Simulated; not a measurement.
Runs of the program on YbS. The structure is cubic, space group Fm-3m (No. 225). Conventional cell: a = 5.677 Å, b = 5.677 Å, c = 5.677 Å, α = 90.00°, β = 90.00°, γ = 90.00°. Yb (site symmetry m-3m) is surrounded by 6 S at 2.84 Å. S (site symmetry m-3m) is surrounded by 6 Yb at 2.84 Å.

```tsv
task	level	spin	cell	k mesh	points for each segment of the path	gap on the mesh (eV)	pressure (GPa)	moment (μB)	relaxed volume (Å³/atom)
band structure	RPBE	collinear, ferromagnetic start	as given	8 × 8 × 8	14	none	-0.1	0.00	-
relaxation of cell and atoms	PBEsol	collinear, ferromagnetic start	relaxed	8 × 8 × 8	-	-	0.0	0.00	(a)
band structure	PBEsol	non-collinear, ferromagnetic start, SOC	as given	6 × 6 × 6	14	none	-7.3	0.00	-
band structure	revPBE	collinear, ferromagnetic start	as given	8 × 8 × 8	14	none	-0.8	0.00	-
relaxation of cell and atoms	RPBE	collinear, ferromagnetic start	relaxed	8 × 8 × 8	-	-	0.0	0.00	(b)
```

Alike in all rows: potentials or basis built-in PAW; cutoff (eV) 420; smearing fermi-dirac 0.05 eV.

Problem. Fill in the values left out.

Solution. (a) 20.42; (b) 22.80.

Caveats: without U or exact exchange the f levels are misplaced, which can close gaps and shift moments and volumes; the PAW data sets come from PBE, with cores solved anew for the run's functional, which leaves a small shift of forces and pressure; the starting moments weren't kept; spin-orbit coupling is left out, which moves the levels of the heavy elements (some runs); the plane-wave basis is chosen anew once the cell has moved, so the energies of steps on either side of that aren't comparable (some runs); the volume moved by -11 % from the deposited cell, more than functionals usually miss (some runs); the thresholds are loose for stress (some runs).

A k mesh can miss the band edges, and rows without SOC leave out spin-orbit coupling on Yb.

A gap of «none» marks a metal or a gap under the smearing width.

Wall times with 2 atoms in the input: revPBE band structure, 4.6 s; RPBE band structure, 4.6 s; RPBE cell relaxation, 5.3 s; PBEsol cell relaxation, 13 s; PBEsol band structure with spin-orbit coupling, 38 s. They ran on 2 threads of Arm Neoverse V2. Launch command: `dft run input.yaml --threads 2 --pin off --max-ram 5632MiB --backend cpu --events-out ev --progress --plain --runs-dir out`. Each time covers all that its run computed. The hosts were shared, and the program was a development build.
